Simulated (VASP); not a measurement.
Crystal: YbC2.

```xyz
3
Lattice="-1.9079 1.9079 3.2138 1.9079 -1.9079 3.2138 1.9079 1.9079 -3.2138" Properties=species:S:1:pos:R:3 pbc="T T T"
Yb    0.0000    0.0000    0.0000
C     0.0000    0.0000    2.5834
C     0.0000    0.0000    3.8442
```

The cell comes from a database or a generator and needn't be the stable form of this composition.

```yaml
Program: VASP 6.6.1
Task: relaxation of cell and atoms
Functional: LDA
Potentials_or_basis: VASP PAW PBE potentials, release 64 (Yb, C)
Cutoff: 600 eV
k_mesh: 7 × 7 × 7
Occupations: fermi-dirac, width 0.05 eV
Spin: collinear spin, ferromagnetic start
Starting_moments: "[1.0, 0.0, 0.0] μB"
```

At the start: pressure -10.7 GPa; volume 15.60 Å³/atom.

Where does the relaxation end?

Over 58 steps the energy falls by 127.4 meV/atom and the volume is 12.88 Å³/atom (-17.4 %); space group I4/mmm (No. 139, to 0.05 Å); moment 0.10 μB per cell.

Step by step:
| step | energy change (eV) | largest force (eV/Å) | pressure (GPa) | volume (Å³) |
| --- | --- | --- | --- | --- |
| 1 | 0.0000 | 1.3202 | -10.66 | 46.79 |
| 3 | -0.3158 | 2.4028 | -6.63 | 40.02 |
| 5 | -0.3693 | 0.7221 | 0.53 | 38.44 |
| 7 | -0.3792 | 0.0991 | -0.12 | 38.90 |
| 9 | -0.3807 | 0.1909 | -1.00 | 38.94 |
| 11 | -0.3816 | 0.1238 | -1.26 | 38.80 |
| 13 | -0.3817 | 0.1445 | 0.72 | 38.70 |
| 15 | -0.3817 | 0.1311 | -0.14 | 38.77 |
| 17 | -0.3819 | 0.0266 | -0.22 | 38.77 |
| 19 | -0.3821 | 0.0060 | -0.38 | 38.71 |
| 21 | -0.3822 | 0.0081 | -0.11 | 38.65 |
| 23 | -0.3822 | 0.0330 | -0.17 | 38.66 |
| 25 | -0.3822 | 0.0139 | -0.07 | 38.65 |
| 27 | -0.3822 | 0.0006 | 0.03 | 38.65 |
| 29 | -0.3822 | 0.0000 | -0.08 | 38.65 |
| 31 | -0.3822 | 0.0035 | -0.16 | 38.65 |
| 33 | -0.3822 | 0.0523 | -0.22 | 38.65 |
| 35 | -0.3823 | 0.0237 | 0.11 | 38.65 |
| 37 | -0.3823 | 0.0155 | 0.94 | 38.65 |
| 39 | -0.3823 | 0.0224 | -0.23 | 38.65 |
| 41 | -0.3823 | 0.0183 | -0.16 | 38.65 |
| 43 | -0.3823 | 0.0178 | -0.64 | 38.65 |
| 45 | -0.3823 | 0.0173 | -0.35 | 38.65 |
| 47 | -0.3823 | 0.0174 | -0.23 | 38.65 |
| 49 | -0.3823 | 0.0176 | -0.13 | 38.65 |
| 51 | -0.3823 | 0.0244 | -0.21 | 38.65 |
| 53 | -0.3823 | 0.0340 | -0.88 | 38.65 |
| 55 | -0.3823 | 0.0342 | -0.55 | 38.65 |
| 57 | -0.3823 | 0.0207 | -0.13 | 38.65 |
| 58 | -0.3823 | 0.0023 | 0.05 | 38.65 |

Final structure:
```yaml
crystal:
  lattice:
    - [-1.78493, 1.78493, 3.03273]
    - [1.78493, -1.78493, 3.03273]
    - [1.78493, 1.78493, -3.03273]
  atoms:
    - { symbol: Yb, position: [0.00000, 0.00000, 0.00000] }
    - { symbol: C, position: [0.39468, 0.39468, 0.00000] }
    - { symbol: C, position: [0.60532, 0.60532, 0.00000] }
```

Caveat: the volume moved by over 15 % at a fixed basis, so the end points are rough; the PAW data sets were made with another functional, which shifts forces and pressure a little; without U or exact exchange the f levels are misplaced, which can close gaps and shift moments and volumes.

Timing: the LDA cell relaxation behind this (3 atoms in its input) took 25 min of wall time on one MPI rank of Intel Xeon 6975P-C (Granite Rapids). Command: `mpirun -np 1 vasp_std > vasp.out`. The host was shared, so the time is rough.
